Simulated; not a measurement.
Space group Pm-3m (No. 221). a = 4.039 Å, b = 4.039 Å, c = 4.039 Å, α = 90.00°, β = 90.00°, γ = 90.00°
```csv
atom,site,symmetry,x,y,z
Sn,1a,m-3m,0.0000,0.0000,0.0000
Pd,3c,4/mm.m,0.5000,0.5000,0.0000
```

Equation of state of this SnPd$_{3}$ structure (not necessarily the ground state), with shape and atoms relaxed at each volume where symmetry leaves them free. It has no gap at any of these volumes. These are results of DFT PBE, scalar-relativistic, plane waves, PAW, not measurements.

Plane waves to 420 eV, a k mesh through Γ of 10×10×10 on the computed 4-atom cell and Gaussian smearing (0.10 eV); no spin polarisation.

```csv
V (Å³/atom),E − E(largest V) (meV/atom),P (GPa)
14.500,82.89,27.00
14.994,13.63,18.20
15.488,-30.89,10.93
15.983,-55.03,4.93
16.477,-62.40,0.00
16.971,-55.94,-4.07
17.466,-38.08,-7.42
18.125,0.00,-10.96
```

Fit a third-order Birch–Murnaghan equation to E(V).

V0 = 16.48 Å³/atom, B0 = 149 GPa, B0' = 5.5.

Timing: 8 of the runs behind this (inputs of 4 atoms) took 5 to 28 s of wall time each (median 5.9 s), on one thread of Arm Neoverse V2. The hosts were shared, so the times are rough. The program was a development build.
